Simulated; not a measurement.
## Hg as a substitutional atom in several crystals

Calculated with a plane-wave PAW code (scalar-relativistic, PAW set soft_2), not measured. Atoms are relaxed in small periodic supercells at the host's cell. Formation energies are those of the neutral defect, with atoms from and to the elements' standard states and no corrections; they are left out where an element with a U changes, an open 4f shell is known to end too high at times, atoms moved far or the cell holds a carrier in a band. Distances are those to the atoms of the nearest element, out to 1.25 times the shortest (mean and range); atoms of other elements can lie among them. They are left out where the atom moved off its site or the cell is too small to hold the shell. Moments under 0.05 μB aren't shown.

```
                    host  gap of the host (eV)  method  host atoms  formation energy (eV)  moment on the added atom (μB)  nearest element, host → defect (Å)  notes
Al2O3 (group 167), on Al                   6.0  PBEsol          40                  10.25                           0.20                                   –      a
Al2O3 (group 167), on Al                   5.9     PBE          40                  10.31                           0.19                                   –      a
  MgO (group 225), on Mg                   4.6  PBEsol          32                   6.62                              –                    6 O: 2.11 → 2.26      –
  MgO (group 225), on Mg                   4.5     PBE          32                   6.70                              –                    6 O: 2.13 → 2.28      –
  AlN (group 186), on Al                   4.1  PBEsol          36                   7.29                           0.09     4 N: 1.89 → 2.17 (2.17 to 2.19)      a
  AlN (group 186), on Al                   4.0     PBE          36                   7.43                           0.08     4 N: 1.91 → 2.20 (2.18 to 2.21)      a
  ZnS (group 216), on Zn                   2.1  PBEsol          32                   1.45                              –                    4 S: 2.32 → 2.49      –
  ZnS (group 216), on Zn                   2.0     PBE          32                   1.54                              –                    4 S: 2.36 → 2.53      –
```

Notes: a, the neutral cell has a partly filled level in the gap.

Among the PBEsol rows the formation energy rises in the order ZnS (group 216), on Zn (1.45), MgO (group 225), on Mg (6.62), AlN (group 186), on Al (7.29), Al2O3 (group 167), on Al (10.25).

Caveats: atoms kept the symmetry of the start, so a distorted state could lie lower; small cells.

Cost: 40 of the runs behind this took 0.57 to 77 s of wall time each (median 4.1 s), on 8 threads of various Arm Neoverse processors. Among them: PBE cell relaxation (4 runs, 2 to 10 atoms), 1.2 to 4 s each; PBE single point (4 runs, 32 to 40 atoms), 1.2 to 5.4 s each; PBEsol single point (4 runs, 32 to 40 atoms), 1.6 to 6.4 s each; PBE relaxation (6 runs, 32 to 40 atoms), 6.5 to 59 s each; PBEsol phonon run (2 runs), 10 to 37 s each; PBE phonon run (2 runs), 6.6 to 54 s each. Launch command: `dft run input.yaml --threads 8 --pin off --max-ram 16384MiB --backend cpu --events-out ev --progress --plain --runs-dir out`. This isn't a like-for-like benchmark. The machines were shared, so the times are rough. The program was a development build.
